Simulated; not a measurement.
The cell is a 20-atom cell of PbCO3 (Pnma) from a materials database; cell and atoms were relaxed with r2SCAN+rVV10. Space group Pnma (No. 62), orthorhombic; conventional cell a = 5.989 Å, b = 5.174 Å, c = 8.514 Å, 13.19 Å³ an atom. Pb is surrounded by 9 O at 2.59–2.75 Å; C is surrounded by 3 O at 1.29 Å; O is surrounded by 1 C at 1.29 Å and 3 Pb at 2.65–2.69 Å; O is surrounded by 1 C at 1.29 Å and 3 Pb at 2.59–2.75 Å.

```
CELL_PARAMETERS angstrom
5.98885 0.00000 0.00000
0.00000 5.17374 0.00000
0.00000 0.00000 8.51355
ATOMIC_POSITIONS crystal
Pb 0.25515 0.25000 0.41693
Pb 0.74485 0.75000 0.58307
Pb 0.75515 0.25000 0.08307
Pb 0.24485 0.75000 0.91693
C 0.40824 0.25000 0.75999
C 0.59176 0.75000 0.24001
C 0.90824 0.25000 0.74001
C 0.09176 0.75000 0.25999
O 0.90638 0.03447 0.81606
O 0.09362 0.53447 0.18394
O 0.40638 0.46553 0.68394
O 0.59362 0.96553 0.31606
O 0.10092 0.75000 0.41115
O 0.89908 0.25000 0.58885
O 0.60092 0.75000 0.08885
O 0.39908 0.25000 0.91115
O 0.09362 0.96553 0.18394
O 0.90638 0.46553 0.81606
O 0.59362 0.53447 0.31606
O 0.40638 0.03447 0.68394
```

The questions ask for values computed with an electronic-structure code on this geometry. No magnetic order and no zero-point or thermal motion.

Given (4×6×4 mesh): PBE gives an indirect gap of 3.27 eV, from Y–Γ (0.50 of the way from Y) to Γ; the least direct gap is 3.34 eV at Γ.

(1) What does PBE+SOC give for the gap (4×6×4 mesh)?

(2) What does r2SCAN give for the gap (4×6×4 mesh)?

(3) What does HSE06 give for the gap (4×4×2 mesh)?

(4) What do these levels agree on?

Results:

(1) With PBE+SOC the valence top lies at Y–Γ (0.51 of the way from Y) and the conduction bottom at Γ, 3.04 eV higher; the smallest vertical gap, at Γ, is 3.12 eV. The gap differs by -0.23 eV from PBE's.

(2) r2SCAN gives an indirect gap of 3.69 eV, from Y–Γ (0.51 of the way from Y) to Γ; the least direct gap is 3.76 eV at Γ. The gap differs by +0.42 eV from PBE's.

(3) HSE06 gives an indirect gap of 4.49 eV, from Y–Γ (0.50 of the way from Y) to Γ; the least direct gap is 4.57 eV at Γ. The gap differs by +1.22 eV from PBE's.

(4) r2SCAN covers 34 % of the step from PBE to HSE06. Spin-orbit coupling moves PBE's least or direct gap by up to 0.226 eV, so it has to be included where a tenth of an eV counts. All these functionals give a gap of the same kind, indirect.

Only the levels marked +SOC include spin-orbit coupling.

Where an edge lies off the special points, it is a point of the mesh or the k point where a search put PBE's edge or least direct gap, reused for the other functionals, whose own edges may lie a little apart; PBE's own value is read along its path and can be a few hundredths of an eV high.

The meshes of the hybrids are coarse, so their gaps aren't converged to the digits shown.

Timing: 7 timed runs behind this (inputs of 20 atoms) needed 14 s to 3.3 min of wall time each (median 67 s), on one NVIDIA H100 GPU, with 2 threads of AMD EPYC 7R13 (Zen 3). For example: r2SCAN single point, 17 s; PBE band structure, 30 s; r2SCAN+rVV10 relaxation, 80 s; HSE06 single point, 2.4 min. The times give a sense of scale, and aren't a controlled comparison. The hosts were shared, so the times are rough. The program was a development build.
